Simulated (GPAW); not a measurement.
# Al3Cu (P4/mmm) in GPAW: notebook

One crystal, Al3Cu, is run at these levels: PBEsol; tasks: relaxation of cell and atoms.

Everything below comes from runs of GPAW 26.7.0. Logs are shortened: lines on timing, memory, paths and dates and some standing lists are left out, and cuts for length are marked. The log counts tension as positive stress, the text compression.

### Step 1. The structure

The structure is tetragonal, space group P4/mmm (No. 123). The conventional cell has a = 2.778 Å, b = 2.778 Å, c = 7.513 Å, α = 90.00°, β = 90.00°, γ = 90.00°. Cu (site symmetry 4/mmm) is surrounded by 8 Al at 2.60 Å and 4 Cu at 2.78 Å. Al (site symmetry 4mm) has 4 Cu at 2.60 Å and 8 Al at 2.78 to 2.85 Å as nearest neighbours. Al (site symmetry 4/mmm) has 12 Al at 2.78 to 2.85 Å as nearest neighbours.

The cell comes from a database or a generator and needn't be the stable form of this composition.

### Step 2. Relaxation of cell and atoms, PBEsol, target pressure 5 GPa, at which the enthalpy is minimised

run.py reads:

```python
from ase import Atoms
from ase.filters import FrechetCellFilter
from ase.io import write
from ase.optimize import BFGS
from ase.units import GPa
from gpaw import GPAW, PW, setup_paths

setup_paths.insert(0, '.')

atoms = Atoms(['Cu', 'Al', 'Al', 'Al'],
              cell=[[2.7784054294, 0.0, 0.0],
                    [0.0, 2.7784054294, 0.0],
                    [0.0, 0.0, 7.51340341]],
              scaled_positions=[[0.0, 0.0, 0.0],
                                [0.5, 0.5, 0.77388449],
                                [0.5, 0.5, 0.22611551],
                                [0.0, 0.0, 0.5]],
              pbc=True)

calc = GPAW(mode=PW(600),
            xc='PBEsol',
            kpts={'size': (8, 8, 3), 'gamma': True},
            occupations={'name': 'fermi-dirac', 'width': 0.05},
            nbands=22,
            convergence={'density': 1e-05, 'forces': 0.0001},
            maxiter=150,
            txt='gpaw.txt')
atoms.calc = calc
opt = BFGS(FrechetCellFilter(atoms, scalar_pressure=5 * GPa), trajectory='relax.traj', logfile='-')
done = opt.run(fmax=0.02, steps=60)
calc.write('gs.gpw')
write('result.traj', atoms)
print('Converged:', done)
print('Cell:', atoms.cell.cellpar().round(4))
print('Volume:', round(atoms.get_volume(), 4))
print(atoms.get_scaled_positions().round(5))
```

Potentials or basis: PAW data sets generated in the run's folder for this functional, pw.

Command:

```
> gpaw-setup -f PBEsol Al Cu
> OMP_NUM_THREADS=1 python run.py
```

gpaw.txt:

```text
__  _  _
 | _ |_)|_||  |
 |__||  | ||/\| - 26.7.0

Input parameters:
  mode=PW(ecut=600.0),
  convergence={'density': 1e-05, 'forces': 0.0001},
  kpts=MonkhorstPack(size=(8, 8, 3), gamma=True),
  maxiter=150,
  nbands=22,
  occupations=Occupations(name='fermi-dirac', width=0.05),
  xc=XC(name='PBEsol')

Diagonalizing LCAO Hamiltonian
Converting LCAO to pw mode
   .------.
  /|      |
 * |      |
 | | Al   |
 | |      |
 | |      |
 Al|      |
 | |      |
 | | Al   |
 | .------.
 |/      /
 Cu-----*

Atoms  # Å, Bohr magnetons
|   | symbol |        x |        y |        z |    initial magnetic moments |
|---|--------|----------|----------|----------|-----------------------------|
| 0 |     Cu | 0.000000 | 0.000000 | 0.000000 | ( 0.0000,  0.0000,  0.0000) |
| 1 |     Al | 1.389203 | 1.389203 | 5.814506 | ( 0.0000,  0.0000,  0.0000) |
| 2 |     Al | 1.389203 | 1.389203 | 1.698897 | ( 0.0000,  0.0000,  0.0000) |
| 3 |     Al | 0.000000 | 0.000000 | 3.756702 | ( 0.0000,  0.0000,  0.0000) |

Unit cell  # Å
| periodic |        x |        y |        z |  lengths |    angles |
|----------|----------|----------|----------|----------|-----------|
|      yes | 2.778405 | 0.000000 | 0.000000 | 2.778405 | 90.000000 |
|      yes | 0.000000 | 2.778405 | 0.000000 | 2.778405 | 90.000000 |
|      yes | 0.000000 | 0.000000 | 7.513403 | 7.513403 | 90.000000 |

Number of symmetries: 16
Symmetry operations  # r_c * U_cc + t_c -> r_c
|    | kind |            matrix            |
|----|------|------------------------------|
|  0 |  E   |  1, 0, 0,  0, 1, 0,  0, 0, 1 |
|  1 |  σ   |  1, 0, 0,  0, 1, 0,  0, 0,-1 |
|  2 |  σ   |  1, 0, 0,  0,-1, 0,  0, 0, 1 |
|  3 |  C2  |  1, 0, 0,  0,-1, 0,  0, 0,-1 |
|  4 |  σ   |  0, 1, 0,  1, 0, 0,  0, 0, 1 |
|  5 |  C2  |  0, 1, 0,  1, 0, 0,  0, 0,-1 |
|  6 |  C4  |  0, 1, 0, -1, 0, 0,  0, 0, 1 |
|  7 |  S4  |  0, 1, 0, -1, 0, 0,  0, 0,-1 |
|  8 |  C4  |  0,-1, 0,  1, 0, 0,  0, 0, 1 |
[... 210 lines left out ...]
Forces  # eV/Ang
|        x |        y |        z |
|----------|----------|----------|
|  0.00000 |  0.00000 |  0.00000 |  # Cu   0
|  0.00000 |  0.00000 |  0.15264 |  # Al   1
|  0.00000 |  0.00000 | -0.15264 |  # Al   2
| -0.00000 | -0.00000 |  0.00000 |  # Al   3

Interpolating wave functions to new cell
   .------.
  /|      |
 * |      |
[... 273 lines left out ...]
|      yes | 2.755533 | -0.000000 |  0.000000 | 2.755533 | 90.000000 |
|      yes | 0.000000 |  2.755533 | -0.000000 | 2.755533 | 90.000000 |
|      yes | 0.000000 |  0.000000 |  7.420151 | 7.420151 | 90.000000 |

Number of symmetries: 16
Symmetry operations  # r_c * U_cc + t_c -> r_c
|    | kind |            matrix            |
|----|------|------------------------------|
|  0 |  E   |  1, 0, 0,  0, 1, 0,  0, 0, 1 |
|  1 |  σ   |  1, 0, 0,  0, 1, 0,  0, 0,-1 |
|  2 |  σ   |  1, 0, 0,  0,-1, 0,  0, 0, 1 |
|  3 |  C2  |  1, 0, 0,  0,-1, 0,  0, 0,-1 |
|  4 |  σ   |  0, 1, 0,  1, 0, 0,  0, 0, 1 |
|  5 |  C2  |  0, 1, 0,  1, 0, 0,  0, 0,-1 |
|  6 |  C4  |  0, 1, 0, -1, 0, 0,  0, 0, 1 |
|  7 |  S4  |  0, 1, 0, -1, 0, 0,  0, 0,-1 |
|  8 |  C4  |  0,-1, 0,  1, 0, 0,  0, 0, 1 |
[... 225 lines left out ...]
Atoms  # Å, Bohr magnetons
|   | symbol |        x |        y |        z |    initial magnetic moments |
|---|--------|----------|----------|----------|-----------------------------|
| 0 |     Cu | 0.000000 | 0.000000 | 0.000000 | ( 0.0000,  0.0000,  0.0000) |
| 1 |     Al | 1.378462 | 1.378462 | 5.762721 | ( 0.0000,  0.0000,  0.0000) |
| 2 |     Al | 1.378462 | 1.378462 | 1.660358 | ( 0.0000,  0.0000,  0.0000) |
| 3 |     Al | 0.000000 | 0.000000 | 3.711540 | ( 0.0000,  0.0000,  0.0000) |

Unit cell  # Å
| periodic |        x |         y |        z |  lengths |    angles |
|----------|----------|-----------|----------|----------|-----------|
|      yes | 2.756923 | -0.000000 | 0.000000 | 2.756923 | 90.000000 |
|      yes | 0.000000 |  2.756923 | 0.000000 | 2.756923 | 90.000000 |
|      yes | 0.000000 |  0.000000 | 7.423079 | 7.423079 | 90.000000 |

Number of symmetries: 16
Symmetry operations  # r_c * U_cc + t_c -> r_c
|    | kind |            matrix            |
|----|------|------------------------------|
|  0 |  E   |  1, 0, 0,  0, 1, 0,  0, 0, 1 |
|  1 |  σ   |  1, 0, 0,  0, 1, 0,  0, 0,-1 |
|  2 |  σ   |  1, 0, 0,  0,-1, 0,  0, 0, 1 |
|  3 |  C2  |  1, 0, 0,  0,-1, 0,  0, 0,-1 |
|  4 |  σ   |  0, 1, 0,  1, 0, 0,  0, 0, 1 |
|  5 |  C2  |  0, 1, 0,  1, 0, 0,  0, 0,-1 |
|  6 |  C4  |  0, 1, 0, -1, 0, 0,  0, 0, 1 |
|  7 |  S4  |  0, 1, 0, -1, 0, 0,  0, 0,-1 |
|  8 |  C4  |  0,-1, 0,  1, 0, 0,  0, 0, 1 |
[... 449 lines left out ...]
Stress tensor  # eV/Ang^3
|         x |         y |         z |
|-----------|-----------|-----------|
| -0.032913 |  0.000000 |  0.000000 |
|  0.000000 | -0.032913 | -0.000000 |
|  0.000000 | -0.000000 | -0.026440 |

Forces  # eV/Ang
|       x |       y |        z |
|---------|---------|----------|
| 0.00000 | 0.00000 |  0.00000 |  # Cu   0
| 0.00000 | 0.00000 | -0.00416 |  # Al   1
| 0.00000 | 0.00000 |  0.00416 |  # Al   2
| 0.00000 | 0.00000 |  0.00000 |  # Al   3

Interpolating wave functions to new cell
[... 511 lines left out ...]
       Cu

Atoms  # Å, Bohr magnetons
|   | symbol |         x |         y |         z |    initial magnetic moments |
|---|--------|-----------|-----------|-----------|-----------------------------|
| 0 |     Cu |  0.000000 |  0.000000 | -0.000000 | ( 0.0000,  0.0000,  0.0000) |
| 1 |     Al |  1.384465 |  1.384465 |  5.720511 | ( 0.0000,  0.0000,  0.0000) |
| 2 |     Al |  1.384465 |  1.384465 |  1.655438 | ( 0.0000,  0.0000,  0.0000) |
| 3 |     Al | -0.000000 | -0.000000 |  3.687975 | ( 0.0000,  0.0000,  0.0000) |

Unit cell  # Å
| periodic |         x |         y |         z |  lengths |    angles |
|----------|-----------|-----------|-----------|----------|-----------|
|      yes |  2.768930 |  0.000000 |  0.000000 | 2.768930 | 90.000000 |
|      yes | -0.000000 |  2.768930 | -0.000000 | 2.768930 | 90.000000 |
|      yes |  0.000000 | -0.000000 |  7.375949 | 7.375949 | 90.000000 |
[... 235 lines left out ...]
       Cu

Atoms  # Å, Bohr magnetons
|   | symbol |         x |         y |         z |    initial magnetic moments |
|---|--------|-----------|-----------|-----------|-----------------------------|
| 0 |     Cu |  0.000000 |  0.000000 | -0.000000 | ( 0.0000,  0.0000,  0.0000) |
| 1 |     Al |  1.383522 |  1.383522 |  5.715821 | ( 0.0000,  0.0000,  0.0000) |
| 2 |     Al |  1.383522 |  1.383522 |  1.651479 | ( 0.0000,  0.0000,  0.0000) |
| 3 |     Al | -0.000000 | -0.000000 |  3.683650 | ( 0.0000,  0.0000,  0.0000) |

Unit cell  # Å
| periodic |         x |         y |         z |  lengths |    angles |
|----------|-----------|-----------|-----------|----------|-----------|
|      yes |  2.767043 | -0.000000 | -0.000000 | 2.767043 | 90.000000 |
|      yes | -0.000000 |  2.767043 | -0.000000 | 2.767043 | 90.000000 |
|      yes |  0.000000 | -0.000000 |  7.367300 | 7.367300 | 90.000000 |
[... 219 lines left out ...]
Forces  # eV/Ang
|       x |        y |        z |
|---------|----------|----------|
| 0.00000 |  0.00000 |  0.00000 |  # Cu   0
| 0.00000 | -0.00000 |  0.00954 |  # Al   1
| 0.00000 |  0.00000 | -0.00954 |  # Al   2
| 0.00000 | -0.00000 |  0.00000 |  # Al   3

# Writing to gs.gpw (mode='')
```

stdout:

```text
Step          Energy          fmax
BFGS:    0      -15.009659        0.388315
BFGS:    1      -15.014154        0.349837
BFGS:    2      -15.029896        0.048609
BFGS:    3      -15.030048        0.054625
BFGS:    4      -15.030224        0.067313
BFGS:    5      -15.030997        0.096237
BFGS:    6      -15.031468        0.069845
BFGS:    7      -15.031918        0.032304
BFGS:    8      -15.032058        0.009352
Converged: True
Cell: [ 2.767   2.767   7.3673 90.     90.     90.    ]
Volume: 56.4079
[[0.      0.      0.     ]
 [0.5     0.5     0.77584]
 [0.5     0.5     0.22416]
 [0.      0.      0.5    ]]
```

Run time: 2.3 min. Hardware: 1 thread of Arm Neoverse V2, shared host; peak memory 0.27 GiB.

What came out:

```yaml
Free_energy: -16.7924 eV
Relaxed_volume: 14.10 Å³/atom
Relaxed_cell: a = 2.767 Å, b = 2.767 Å, c = 7.367 Å, α = 90.00°, β = 90.00°, γ = 90.00°
Space_group_after_relaxing_to_0.05_Å: P4/mmm (No. 123)
Energy_change_on_relaxing_the_enthalpy_is_what_falls: +6.4 meV/atom
Ionic_steps: 9
Pressure_after_relaxing: 5.1 GPa
Largest_force_after_relaxing: 0.010 eV/Å
Band_gap_on_the_k_mesh: none (metal or under the smearing width)
```

Forces in eV/Å, atoms in the order of the input:
```
Cu   0.000  0.000  0.000
Al   0.000  0.000  0.010
Al   0.000  0.000 -0.010
Al   0.000  0.000  0.000
```

Step by step:
```tsv
step	energy change (eV)	largest force (eV/Å)	pressure (GPa)	volume (Å³)
1	0.0000	0.1526	1.62	58.00
2	0.0013	0.1360	2.00	57.81
3	0.0305	0.0213	5.23	56.34
4	0.0279	0.0112	5.05	56.42
5	0.0261	0.0042	4.93	56.47
6	0.0198	0.0238	4.54	56.64
7	0.0179	0.0402	4.44	56.67
8	0.0212	0.0283	4.72	56.55
9	0.0255	0.0095	5.06	56.41
```

Final structure:
```
CELL_PARAMETERS angstrom
2.76704 0.00000 0.00000
0.00000 2.76704 0.00000
0.00000 0.00000 7.36730
ATOMIC_POSITIONS crystal
Cu 0.00000 0.00000 0.00000
Al 0.50000 0.50000 0.77584
Al 0.50000 0.50000 0.22416
Al 0.00000 0.00000 0.50000
```

Caveat: with these Cu and Au data sets, volumes or pressures lay over 1.5 % or 2 GPa off other programs in two to four cells of ten; the real-space grid changes only in steps as the cell moves.

### Step 3. Relaxation of cell and atoms, PBEsol, target pressure 10 GPa, at which the enthalpy is minimised

run.py, as its differences from that of step 2:

```diff
@@ -28,3 +28,3 @@
 atoms.calc = calc
-opt = BFGS(FrechetCellFilter(atoms, scalar_pressure=5 * GPa), trajectory='relax.traj', logfile='-')
+opt = BFGS(FrechetCellFilter(atoms, scalar_pressure=10 * GPa), trajectory='relax.traj', logfile='-')
 done = opt.run(fmax=0.02, steps=60)
```

Potentials or basis: PAW data sets generated in the run's folder for this functional, pw.

Command:

```
> gpaw-setup -f PBEsol Al Cu
> OMP_NUM_THREADS=1 python run.py
```

gpaw.txt:

```text
__  _  _
 | _ |_)|_||  |
 |__||  | ||/\| - 26.7.0

Input parameters:
  mode=PW(ecut=600.0),
  convergence={'density': 1e-05, 'forces': 0.0001},
  kpts=MonkhorstPack(size=(8, 8, 3), gamma=True),
  maxiter=150,
  nbands=22,
  occupations=Occupations(name='fermi-dirac', width=0.05),
  xc=XC(name='PBEsol')

Diagonalizing LCAO Hamiltonian
Converting LCAO to pw mode
   .------.
  /|      |
 * |      |
 | | Al   |
 | |      |
 | |      |
 Al|      |
[... 1035 lines left out ...]
|----------|----------|-----------|-----------|----------|-----------|
|      yes | 2.723585 | -0.000000 | -0.000000 | 2.723585 | 90.000000 |
|      yes | 0.000000 |  2.723585 | -0.000000 | 2.723585 | 90.000000 |
|      yes | 0.000000 | -0.000000 |  7.335294 | 7.335294 | 90.000000 |
[... 238 lines left out ...]
Atoms  # Å, Bohr magnetons
|   | symbol |        x |         y |         z |    initial magnetic moments |
|---|--------|----------|-----------|-----------|-----------------------------|
| 0 |     Cu | 0.000000 | -0.000000 | -0.000000 | ( 0.0000,  0.0000,  0.0000) |
| 1 |     Al | 1.362668 |  1.362668 |  5.664544 | ( 0.0000,  0.0000,  0.0000) |
| 2 |     Al | 1.362668 |  1.362668 |  1.651949 | ( 0.0000,  0.0000,  0.0000) |
| 3 |     Al | 0.000000 | -0.000000 |  3.658246 | ( 0.0000,  0.0000,  0.0000) |

Unit cell  # Å
| periodic |         x |         y |         z |  lengths |    angles |
|----------|-----------|-----------|-----------|----------|-----------|
|      yes |  2.725335 | -0.000000 |  0.000000 | 2.725335 | 90.000000 |
|      yes | -0.000000 |  2.725335 | -0.000000 | 2.725335 | 90.000000 |
|      yes |  0.000000 | -0.000000 |  7.316493 | 7.316493 | 90.000000 |

Number of symmetries: 16
Symmetry operations  # r_c * U_cc + t_c -> r_c
|    | kind |            matrix            |
|----|------|------------------------------|
|  0 |  E   |  1, 0, 0,  0, 1, 0,  0, 0, 1 |
|  1 |  σ   |  1, 0, 0,  0, 1, 0,  0, 0,-1 |
|  2 |  σ   |  1, 0, 0,  0,-1, 0,  0, 0, 1 |
|  3 |  C2  |  1, 0, 0,  0,-1, 0,  0, 0,-1 |
|  4 |  σ   |  0, 1, 0,  1, 0, 0,  0, 0, 1 |
|  5 |  C2  |  0, 1, 0,  1, 0, 0,  0, 0,-1 |
|  6 |  C4  |  0, 1, 0, -1, 0, 0,  0, 0, 1 |
|  7 |  S4  |  0, 1, 0, -1, 0, 0,  0, 0,-1 |
|  8 |  C4  |  0,-1, 0,  1, 0, 0,  0, 0, 1 |
[... 1466 lines left out ...]
Forces  # eV/Ang
|       x |        y |        z |
|---------|----------|----------|
| 0.00000 | -0.00000 |  0.00000 |  # Cu   0
| 0.00000 |  0.00000 | -0.00092 |  # Al   1
| 0.00000 |  0.00000 |  0.00092 |  # Al   2
| 0.00000 | -0.00000 |  0.00000 |  # Al   3

# Writing to gs.gpw (mode='')
```

Run time: 2.7 min. Hardware: 1 thread of Arm Neoverse V2, shared host; peak memory 0.29 GiB.

Results:

```
Free energy                                            : -16.6922 eV
Relaxed volume                                         : 13.57 Å³/atom
Relaxed cell                                           : a = 2.732 Å, b = 2.732 Å, c = 7.272 Å, α = 90.00°, β = 90.00°, γ = 90.00°
Space group after relaxing (to 0.05 Å)                 : P4/mmm (No. 123)
Energy change on relaxing (the enthalpy is what falls) : +31.5 meV/atom
Ionic steps                                            : 11
Pressure after relaxing                                : 10.1 GPa
Band gap on the k mesh                                 : none (metal or under the smearing width)
```

Step by step:
```tsv
step	energy change (eV)	largest force (eV/Å)	pressure (GPa)	volume (Å³)
1	0.0000	0.1526	1.62	58.00
2	0.0053	0.1291	2.55	57.53
3	0.1375	0.0880	10.59	54.16
4	0.1213	0.0616	9.89	54.41
5	0.1208	0.0536	9.86	54.41
6	0.1244	0.0230	9.93	54.34
7	0.1270	0.0310	10.03	54.30
8	0.1315	0.0396	10.23	54.22
9	0.1338	0.0385	10.35	54.18
10	0.1320	0.0201	10.32	54.20
11	0.1260	0.0009	10.13	54.29
```

Final structure:
```cif
data_structure
_symmetry_space_group_name_H-M 'P 1'
_symmetry_Int_Tables_number 1
_cell_length_a 2.7322
_cell_length_b 2.7322
_cell_length_c 7.2718
_cell_angle_alpha 90.000
_cell_angle_beta 90.000
_cell_angle_gamma 90.000
_cell_volume 54.29
loop_
_atom_site_label
_atom_site_type_symbol
_atom_site_fract_x
_atom_site_fract_y
_atom_site_fract_z
_atom_site_occupancy
Cu1 Cu 0.00000 0.00000 0.00000 1
Al1 Al 0.50000 0.50000 0.77461 1
Al2 Al 0.50000 0.50000 0.22539 1
Al3 Al 0.00000 0.00000 0.50000 1
```

Caveat: with these Cu and Au data sets, volumes or pressures lay over 1.5 % or 2 GPa off other programs in two to four cells of ten; the real-space grid changes only in steps as the cell moves.

### Step 4. Relaxation of cell and atoms, PBEsol, target pressure 20 GPa, at which the enthalpy is minimised

run.py, as its differences from that of step 3:

```diff
@@ -28,3 +28,3 @@
 atoms.calc = calc
-opt = BFGS(FrechetCellFilter(atoms, scalar_pressure=10 * GPa), trajectory='relax.traj', logfile='-')
+opt = BFGS(FrechetCellFilter(atoms, scalar_pressure=20 * GPa), trajectory='relax.traj', logfile='-')
 done = opt.run(fmax=0.02, steps=60)
```

Command:

```
> gpaw-setup -f PBEsol Al Cu
> OMP_NUM_THREADS=1 python run.py
```

Run time: 3.2 min. Hardware: 1 thread of Arm Neoverse V2, shared host; peak memory 0.31 GiB.

The run converged. Its results:

```yaml
Free_energy: -16.3910 eV
Relaxed_volume: 12.76 Å³/atom
Relaxed_cell: a = 2.676 Å, b = 2.676 Å, c = 7.127 Å, α = 90.00°, β = 90.00°, γ = 90.00°
Space_group_after_relaxing_to_0.05_Å: P4/mmm (No. 123)
Energy_change_on_relaxing_the_enthalpy_is_what_falls: +106.9 meV/atom
Ionic_steps: 13
Pressure_after_relaxing: 20.0 GPa
Largest_force_after_relaxing: 0.009 eV/Å
Band_gap_on_the_k_mesh: none (metal or under the smearing width)
```

Forces on the atoms (eV/Å):
```
Cu   0.000  0.000  0.000
Al   0.000  0.000 -0.009
Al   0.000  0.000  0.009
Al   0.000  0.000  0.000
```

Stress tensor (GPa, compression positive):
```
20.08  0.00  0.00
 0.00 20.08  0.00
 0.00  0.00 19.94
```

Step by step:
```
step  energy change (eV)  largest force (eV/Å)  pressure (GPa)  volume (Å³)
   1              0.0000                0.1526            1.62        58.00
   2              0.0162                0.1148            3.67        56.98
   3              0.5124                0.2341           22.55        50.46
   4              0.4095                0.1582           19.63        51.23
   5              0.4148                0.1425           19.77        51.18
   6              0.4341                0.0177           20.15        51.01
   7              0.4314                0.0006           20.04        51.03
   8              0.4298                0.0047           19.99        51.05
   9              0.4260                0.0170           19.87        51.08
  10              0.4146                0.0545           19.52        51.16
  11              0.4126                0.0591           19.47        51.17
  12              0.4210                0.0165           19.81        51.10
  13              0.4277                0.0088           20.04        51.04
```

Final structure:
```
Cu Al
1.0
     2.67618    0.00000    0.00000
     0.00000    2.67618    0.00000
     0.00000    0.00000    7.12703
Cu Al
1 3
Cartesian
  0.0000 0.0000 0.0000
  1.3381 1.3381 5.5047
  1.3381 1.3381 1.6223
  0.0000 0.0000 3.5635
```

Levels at points of the mesh, in eV from the Fermi level:
```csv
k point,band 8,band 9,band 10,band 11,band 12,band 13
"(0.00, 0.00, 0.00)",-3.53,-1.65,1.13,6.31,7.11,7.11
"(0.50, 0.00, 0.00)",-3.94,-3.88,-2.40,-1.85,3.07,4.57
"(0.50, 0.50, 0.00)",-0.73,-0.42,0.07,0.07,0.41,0.49
```

Caveat: with these Cu and Au data sets, volumes or pressures lay over 1.5 % or 2 GPa off other programs in two to four cells of ten; the real-space grid changes only in steps as the cell moves.

(Part 1 of 2 ends here.)
